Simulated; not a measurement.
# TlF: excitons and shallow donors from band masses and screening

Level of theory: DFT PBE+D3(BJ), scalar-relativistic, plane waves, PAW.

Settings: cutoff 420 eV, Γ-centred mesh 10×10×10 on the computed 2-atom cell, Gaussian smearing of 0.02 eV; no spin polarisation.

Relaxed cell: Fm-3m, a = 5.724 Å, b = 5.724 Å, c = 5.724 Å, α = 90.00°, β = 90.00°, γ = 90.00°, 2 atoms in the primitive cell. Whether it is the stable form of this composition wasn't checked.

The calculation gives a Kohn–Sham gap of 2.31 eV, an electron mass of 0.318 mₑ and a hole mass of 0.588 mₑ (harmonic means over x, y, z and over the bands degenerate at each edge), and ε∞ = 4.59 (independent particles, mean of the diagonal). The masses depend on direction at the band edges, which the isotropic model averages.

Question: Estimate the binding energy and radius of a Wannier–Mott exciton and of a shallow donor, and say whether the hydrogenic model can hold.

Answer: The reduced mass is μ = mₙmₕ/(mₙ + mₕ) = 0.206 mₑ, with mₙ and mₕ the band masses. With E_b = 13.606 eV × μ/ε² and a = 0.529 Å × ε/μ (μ in mₑ) the exciton has E_b = 134 meV and a = 11.8 Å. For a donor μ is the electron mass: 206 meV and 7.6 Å. The radius isn't large against the shortest lattice vector (4.05 Å), so the continuum picture is doubtful and the numbers are only a scale. In a polar crystal the ions screen too, so a state bound more weakly than an optical phonon feels the larger static constant, which lowers the energy and widens the orbit. The other way, the small Kohn–Sham gap and the missing local fields make ε∞ too large and the masses tend to be too light, which underbinds.

Spin-orbit coupling is left out, which matters for the bands of heavy elements. An atom lies near a switch of its D3 coefficient C6 between reference coordination numbers, so the dispersion energy changes steeply there and can make or shift the minimum.

Cost: 4 runs of about 1.4 core-minutes in all, on Arm Neoverse V1 (shared hosts).